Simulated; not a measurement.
The system is CuS.

```
CELL_PARAMETERS angstrom
0.00000 2.58003 2.58003
2.58003 0.00000 2.58003
2.58003 2.58003 0.00000
ATOMIC_POSITIONS crystal
Cu 0.75000 0.75000 0.75000
S 0.00000 0.00000 0.00000
```

Measurements of this composition are mostly on another form, of space group No. 194.

A run of the program on this cell left the log below. Logs are shortened: lines on timing, memory, paths and dates and some standing lists are left out, and cuts for length are marked.

```text
Warning: output.stress: scf.convergence.dr2_threshold = 1e-7 eV (the SCF's general default) is looser than the 2e-10 eV advised for a printed stress (1e-10 eV for each atom of the cell: 2). What an SCF threshold leaves in a stress goes as its square root, and in the free energy as the threshold itself, and one threshold admits the most on a small cell: of the crystals measured, under no hybrid functional and no lock of the moments, on runs that ended without the residual-converged pass, on stresses that held no estimate of that error, the worst erred by over 100 MPa in a component at 1e-7 eV an atom and by under 5 at 1e-10. Set scf.convergence.dr2_threshold to 2e-10 eV or tighter. The threshold is an SCF's pass mark: one that does not reach it within its budget of iterations ends unconverged, or closes short of it on a stop that the run arms, and scf.convergence.dr2_threshold's page says what that costs each kind of run
Warning: output.stress: scf.exx.energy_threshold = 1e-6 eV is looser than the 2e-8 eV advised for a stress under a hybrid functional (1e-8 eV for each atom of the cell: 2). Every SCF of the exchange loop can meet its threshold on dr2 while the loop round them stops early: no threshold on dr2 bounds what that leaves in the stress. Set scf.exx.energy_threshold to 2e-8 eV or tighter. The threshold is the loop's pass mark: a loop that does not reach it within its budget of cycles ends unconverged, and scf.exx.energy_threshold's page has the law
Warning: RAYON_NUM_THREADS=2 ignored (pool sized by the plan → 2); use --threads N
Engine: dft, x86_64-unknown-linux-gnu
Pseudopotentials: kind: paw
Pseudopotential: Cu, paw, valence charge 19, recommended cutoff 420 eV (normal), Cu.paw
Pseudopotential: S, paw, valence charge 6, recommended cutoff 420 eV (normal), S.paw
Functional definition: unnamed
  parameter a_1 = 0.25
  parameter omega_1 = 0.2/angstrom
  exchange = pbe_x + (-a_1)*pbe_x_sr(omega_1) + a_1*exact_x_sr(omega_1)
  correlation = pbe_c
Crystal: 2 atoms, lattice volume = 34.348 Å³
Basis set: ecut = 420 eV, 645 PW (Γ), exchange–correlation on 50×50×50 points (8 copies of the dense FFT grid, shifted against one another)
Bands: 17, of which v1, the nominal top of the filled ones, is band 13 counted from 1 (12 counted from 0)
Symmetry: 24 space group operations
Space group: F-43m (ITA 216), of the structure as read, at distance tolerance 3.3e-5 Å
k-points: 10 of 125 (time reversal used)
Non-local potential: Cu, projectors of the file, l = 0: 3, l = 1: 2, l = 2: 3, l = 3: 1
Non-local potential: S, projectors of the file, l = 0: 2, l = 1: 2, l = 2: 2
PAW form: soft (Blöchl's): semilocal exchange-correlation on the pseudo side does not see the compensation charge
PAW frozen core: Cu, regenerated for the run's functional, and the local potential with it (the file was generated under x = pbe(κ = 0.804, μ = 0.2195149727645171), c = pbe(β = 0.06672455060314922))
PAW frozen core: S, regenerated for the run's functional, and the local potential with it (the file was generated under x = pbe(κ = 0.804, μ = 0.2195149727645171), c = pbe(β = 0.06672455060314922))
PAW one-centre angular grid: Cu, 590 points (default); XC on 64 Gauss nodes
PAW one-centre angular grid: S, 110 points (default); XC on 64 Gauss nodes
Initial density: superposition of atomic densities (neutral atoms: chi_scale 0, normalization atom), corrected by the library's trained network
Initial wavefunctions: pseudopotential atomic-orbital guess
[... 46 lines left out ...]
Harris-Foulkes:  -7526.883692 eV  (|F-HF|=8.55e-11)
Internal energy: -7526.878588 eV  (E = F + TS)
E sigma→0 (E₀):  -7526.881140 eV
Entropy (-TS):   -0.005104 eV (-2.552 meV/atom)
Fermi energy:    7.716290 eV
--- Per-component energies (eV) ---
  E_band       = -564.484961
  E_kinetic    = 405.708984
  E_local      = -5571.484043  (includes V_loc(G=0)·N_el)
  E_nonlocal   = 426.470048
  E_hartree    = 2461.698573
  E_xc         = -148.897493
  E_vxc        = -161.056718  (∫ρ·V_xc dr)
  E_exx        = -120.119982  (= α·E_x^exact, valence–valence)
  E_paw        = -2185.109824  (= ΣΔE_a)
  E_vpaw       = -347.280892  (= ΣTr[D̂ρ^β])
  E_aug_tail   = 0.000305  (compensation charges beyond the density's cutoff)
  E_ewald      = -2794.826446
  E_core_change = -0.318709  (= ΣΔE_core)
  E_smearing   = -0.005104  (= −TS)
  E_closure    = -0.000003  (closes the sum)
  Σ components = -7526.883692   (vs F -7526.883692, Δ=9.09e-13)
--- Forces (eV/Å), atoms counted from 1 ---
  atom   1  Cu    -0.00000000     0.00000000     0.00000000
  atom   2  S     -0.00000000     0.00000000    -0.00000000
  max |Σ_I F_I| component: 1.41e-16 eV/Å
--- Stress (GPa, compression-positive) ---
        1.215754       0.000000       0.000000
        0.000000       1.215754      -0.000000
        0.000000      -0.000000       1.215754
  P = ⅓ Tr σ = 1.2158 GPa (12.158 kbar)
--- Band table (eV; the first three rows and the last of 10) ---
  k-point 0: bands = ["-110.1412", "-65.9331", "-65.9331", "-65.9331", "-7.4977", "2.7348", "2.7348", "2.7348", "4.1631", "4.1631", "9.4832", "9.4832", "9.4832", "12.5123", "16.3467", "16.3467", "16.3467"]
  k-point 1: bands = ["-110.1413", "-65.9329", "-65.9329", "-65.9328", "-7.1326", "2.4367", "2.8277", "2.8277", "4.1614", "4.1614", "7.2612", "8.9445", "8.9445", "13.7402", "16.6213", "16.9660", "16.9660"]
  k-point 2: bands = ["-110.1413", "-65.9327", "-65.9327", "-65.9325", "-6.4284", "1.8520", "2.9409", "2.9409", "4.2531", "4.2531", "4.9865", "8.1391", "8.1391", "13.7480", "16.9148", "16.9148", "18.6288"]
  k-point 9: bands = ["-110.1413", "-65.9327", "-65.9324", "-65.9321", "-5.9905", "2.1384", "2.7911", "3.3742", "4.2245", "4.2882", "5.1140", "5.5243", "6.5788", "15.2054", "16.4384", "17.1116", "20.0409"]
```

What input gives this log?

Single point with HSE06 form with a typed share of exact exchange, no spin polarisation. The files as run (others can give the same):

input.yaml
```yaml
crystal:
  lattice:
    - [0.0, 2.5800301133, 2.5800301133]
    - [2.5800301133, 0.0, 2.5800301133]
    - [2.5800301133, 2.5800301133, 0.0]
  atoms:
    - { symbol: Cu, position: [0.75, 0.75, 0.75] }
    - { symbol: S, position: [0.0, 0.0, 0.0] }
hamiltonian:
  xc: { exchange: pbe, correlation: pbe, exx: { coeff: 0.25, omega: 0.2 } }
  pseudopotentials: { kind: paw }
kpoints:
  mp_grid: { grid: [5, 5, 5] }
scf:
  occupations: { method: fermi_dirac, width: 0.05 }
output:
  forces: true
  stress: true
  eigenvalues: true
  write_density: true
  write_potential: true
  elf: true
  volumetric_format: npy
```

Potentials or basis: built-in PAW.
The run is started by
```bash
$ dft run input.yaml --threads 2 --pin off --max-ram 5632MiB --backend cpu --events-out ev --progress --plain --runs-dir out
```

Caveat: the k mesh is coarse (spacing up to 0.42 Å⁻¹), so the values aren't converged, least of all with exact exchange; the run has no spin polarisation; the PAW data sets come from PBE, with cores solved anew for the run's functional, which leaves a small shift of forces and pressure; the thresholds are loose for stress.

Timing: a run of the calculation behind this (2 atoms in its input) took 10 s on 2 threads of Intel Xeon 6975P-C (Granite Rapids), with a peak memory of 0.81 GiB. The host was shared, and the program was a development build.
